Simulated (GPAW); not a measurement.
Runs of GPAW 26.7.0 on AgCl (Chlorargyrite). The structure is cubic, space group Fm-3m (No. 225). Conventional cell: a = 5.470 Å, b = 5.470 Å, c = 5.470 Å, α = 90.00°, β = 90.00°, γ = 90.00°. Around Ag (site symmetry m-3m) lie 6 Cl at 2.73 Å. Cl (site symmetry m-3m) has 6 Ag at 2.73 Å as nearest neighbours. 

```csv
task,level,potentials or basis,cell,k mesh,cutoff (eV),smearing,response ecut,maxiter,response k mesh,response bands,kernels,gap on the mesh (eV),pressure (GPa),relaxed volume (Å³/atom)
dielectric tensor,LDA,"the program's PAW data sets (release 1.2.1) made for this functional, pw",as given,7 × 7 × 7,450,fermi-dirac 0.001 eV,80 eV,150,21 × 21 × 21,32,"["RPA", "LR0.3", "ALDA_X"]",0.68,-,-
relaxation of cell and atoms,PBEsol,"PAW data sets generated in the run's folder for this functional, pw",relaxed,8 × 8 × 8,600,fermi-dirac 0.05 eV,-,150,-,-,-,0.70,0.0,20.24
single point,LDA,"the program's PAW data sets (release 1.2.1) made for this functional, pw",as given,7 × 7 × 7,450,fermi-dirac 0.05 eV,-,120,-,-,-,0.68,-4.2,-
band structure,r2SCAN,"GPAW PAW data sets (gpaw-data 1.2.1), pw",as given,8 × 8 × 8,600,fermi-dirac 0.05 eV,-,150,-,-,-,1.43,2.5,-
single point,PBE,"GPAW PAW data sets (gpaw-data 1.2.1), pw",as given,7 × 7 × 7,450,fermi-dirac 0.05 eV,-,120,-,-,-,(b),3.5,-
relaxation of cell and atoms,PBEsol+D4,"PAW data sets generated in the run's folder for this functional, pw",relaxed,8 × 8 × 8,600,fermi-dirac 0.05 eV,-,150,-,-,-,0.70,0.1,19.68
relaxation of cell and atoms,PBEsol,"PAW data sets generated in the run's folder for this functional, pw",relaxed to 20 GPa,8 × 8 × 8,600,fermi-dirac 0.05 eV,-,150,-,-,-,(c),19.9,-
relaxation of cell and atoms,PBEsol+D3,"PAW data sets generated in the run's folder for this functional, pw",relaxed,8 × 8 × 8,600,fermi-dirac 0.05 eV,-,150,-,-,-,0.70,0.0,19.62
relaxation of cell and atoms,PBEsol,"PAW data sets generated in the run's folder for this functional, pw",relaxed to 10 GPa,8 × 8 × 8,600,fermi-dirac 0.05 eV,-,150,-,-,-,0.74,10.0,-
relaxation of cell and atoms,PBEsol,"PAW data sets generated in the run's folder for this functional, pw",relaxed to 2 GPa,8 × 8 × 8,600,fermi-dirac 0.05 eV,-,150,-,-,-,0.70,2.0,-
relaxation of cell and atoms,PBEsol,"PAW data sets generated in the run's folder for this functional, pw",relaxed to 30 GPa,8 × 8 × 8,600,fermi-dirac 0.05 eV,-,150,-,-,-,(a),29.8,-
```

Alike in all rows: no spin polarisation.

Fill in the values left out.

(a) 0.89; (b) 0.97; (c) 0.81.

Caveats: the real-space grid changes only in steps as the cell moves (some runs); an odd mesh through Γ misses points on the zone boundary, where band edges often lie (some runs); the cutoff is short for stress and forces, so pressures can be off by a GPa or more (some runs); the volume moved by over 15 % at a fixed basis, so the end points are rough (some runs); the gap is small at this level, which inflates the dielectric constant (some runs); the long-wavelength limit can be off by several per cent where d states take part (some runs); the PAW data sets were made with another functional, which shifts forces and pressure a little (some runs).

A k mesh can miss the band edges, and the runs leave out spin-orbit coupling on Ag.

Run times: 11 timed runs behind this (inputs of 2 atoms) needed 6.8 s to 5.8 min of wall time each (median 1.8 min), on one thread of various AMD EPYC, Arm Neoverse and Intel Xeon processors. For example: PBE single point, 6.8 s; LDA single point, 7.3 s; PBEsol+D3 cell relaxation, 78 s; PBEsol+D4 cell relaxation, 1.8 min; PBEsol cell relaxation (5 runs), 59 s to 2.1 min each; r2SCAN band structure, 2.2 min. Each time covers all that its run computed. The hosts were shared, so the times are rough.
